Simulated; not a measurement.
## AgI under strains and displacements

Level of theory: DFT PBEsol, scalar-relativistic, plane waves, PAW.

Settings: cutoff 420 eV, Γ-centred mesh 9×9×4 on the computed 4-atom cell, Gaussian smearing of 0.02 eV; no spin polarisation.

Reference cell:

```
Ag I
1.0
     4.59000    0.00000    0.00000
    -2.29500    3.97506    0.00000
     0.00000    0.00000    7.52000
Ag I
2 2
Direct
  0.66667 0.33333 0.63000
  0.33333 0.66667 0.13000
  0.66667 0.33333 0.00000
  0.33333 0.66667 0.50000
```

Each variant moves atoms of this cell by the vectors given, if any (Å), and then applies a symmetric strain (tensor components, Cartesian axes). The reference cell isn't relaxed at this level. Energies are per atom at zero smearing, counted from the reference cell. Pressure is positive in compression.

1. strain (xx yy zz yz xz xy, %) 6.89 6.89 -2.11 0.00 0.00 0.00; moves: Ag1 (0.000, 0.000, 0.150); Ag2 (0.000, 0.000, 0.150); I3 (0.000, 0.000, -0.150); I4 (0.000, 0.000, -0.150)
2. strain (xx yy zz yz xz xy, %) -0.25 0.15 -0.36 0.47 0.13 0.50; moves: Ag1 (-0.031, -0.003, -0.033); Ag2 (-0.002, -0.010, 0.007); I3 (0.018, -0.002, 0.024); I4 (0.015, 0.015, 0.001)
3. strain (xx yy zz yz xz xy, %) -2.42 -3.67 -3.91 0.01 -0.29 1.00; moves: Ag1 (-0.012, 0.059, 0.039); Ag2 (-0.026, 0.001, -0.040); I3 (0.015, -0.032, -0.046); I4 (0.023, -0.028, 0.047)

The reference cell has pressure -0.71 GPa, largest force 0.080 eV/Å and gap 1.24 eV.

```tsv
variant	ΔE (meV/atom)	P (GPa)	largest force (eV/Å)	gap on mesh (eV)	space group
1	244.7	0.85	2.42	1.46	P6_3mc
2	0.6	-0.54	0.19	1.22	P1
3	40.1	3.68	0.83	1.22	P1
```

Spin-orbit coupling is left out, which matters for the bands of heavy elements. An odd mesh misses points on the zone edge, so a gap read on it can be too wide.

Cost: 4 runs of about 4.5 core-minutes in all, on Arm Neoverse V2 (shared hosts).